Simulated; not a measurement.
Computed with an electronic-structure code, DFT PBE, scalar-relativistic, plane waves, PAW. All cells share a 420 eV cutoff and Γ-centred k meshes spaced about 0.3 Å⁻¹ or finer (0.25 for metals, 2π included). No spin polarisation. Cell and atoms relax within the symmetry of the start, first on a coarse mesh.

One candidate of a structure search for LaSi₂Ir₂ was built on the sites of a database cell of PrMn2Ge2 (I4/mmm), with a guessed size:

```cif
data_structure
_symmetry_space_group_name_H-M 'I4/mmm'
_symmetry_Int_Tables_number 139
_cell_length_a 4.1306
_cell_length_b 4.1306
_cell_length_c 10.9497
_cell_angle_alpha 90.000
_cell_angle_beta 90.000
_cell_angle_gamma 90.000
_cell_volume 186.82
loop_
_atom_site_label
_atom_site_type_symbol
_atom_site_symmetry_multiplicity
_atom_site_Wyckoff_symbol
_atom_site_fract_x
_atom_site_fract_y
_atom_site_fract_z
_atom_site_occupancy
La1 La 2 a 0.00000 0.00000 0.00000 1
Si1 Si 4 d 0.00000 0.50000 0.25000 1
Ir1 Ir 4 e 0.50000 0.50000 0.11564 1
```

Problem. What does it relax into?

Solution. It goes from I4/mmm at 18.7 Å³/atom to I4/mmm at 18.4 Å³/atom. Conventional cell: a = 4.262 Å, c = 10.100 Å. La has 8 Si at 3.30 Å, 8 Ir at 3.30 Å and 2 Ir at 3.70 Å; around Si lie 4 Ir at 2.43 Å, 4 Si at 3.01 Å and 4 La at 3.30 Å; Ir has 4 Si at 2.43 Å, 1 Ir at 2.71 Å, 4 La at 3.30 Å and 1 La at 3.70 Å.

```cif
data_structure
_symmetry_space_group_name_H-M 'I4/mmm'
_symmetry_Int_Tables_number 139
_cell_length_a 4.2625
_cell_length_b 4.2625
_cell_length_c 10.0998
_cell_angle_alpha 90.000
_cell_angle_beta 90.000
_cell_angle_gamma 90.000
_cell_volume 183.50
loop_
_atom_site_label
_atom_site_type_symbol
_atom_site_symmetry_multiplicity
_atom_site_Wyckoff_symbol
_atom_site_fract_x
_atom_site_fract_y
_atom_site_fract_z
_atom_site_occupancy
La1 La 2 a 0.00000 0.00000 0.00000 1
Si1 Si 4 d 0.00000 0.50000 0.25000 1
Ir1 Ir 4 e 0.50000 0.50000 0.13410 1
```

Problem. Compare it with the best structure found for LaSi₂Ir₂ at this level.

Solution. It lies 152 meV/atom above the lowest cell, into which a cell as deposited in COD also relaxes. That cell is of the ThCr2Si2 type. Space group I4/mmm (No. 139), tetragonal, a = 4.142 Å, c = 10.365 Å. Around La lie 8 Si at 3.21 Å, 8 Ir at 3.32 Å and 2 Si at 3.86 Å; Si has 4 Ir at 2.43 Å, 1 Si at 2.65 Å and 4 La at 3.21 Å; Ir is surrounded by 4 Si at 2.43 Å, 4 Ir at 2.93 Å and 4 La at 3.32 Å. Counting Si atoms around Ir and La (those within 1.25 times the shortest such distance or 1.15 times the sum of covalent radii; a plus sign parts nearer from farther groups), the guess's end has La 8, Ir 4 and the lowest cell has La 8+2, Ir 4. The lowest cell has 17.8 Å³/atom and no gap on its mesh; the guess's end has none either.

Spin–orbit coupling, which can matter for Ir, is left out. Trial moments fell under 0.15 μB along the way in I4/mmm; another start might hold them. The guess's end is held by its symmetry and can be a saddle point. Forms with larger cells weren't tried and may lie lower. Some structure types and database cells were kept out of the candidates from the start, so a known form may be missing.

Wall times with 5 atoms in the input, where recorded: PBE single point, 39 s; PBE cell relaxation (5 runs), 62 s to 3.5 min each. They ran on one thread of Intel Xeon at 2.5 GHz (Skylake/Cascade Lake). Launch command: `dft run input.yaml --threads 1 --pin off --max-ram 2560MiB --backend cpu --events-out ev --progress --plain --runs-dir out`. The times give a sense of scale, and aren't a controlled comparison. The hosts were shared with other jobs. The program was a development build.
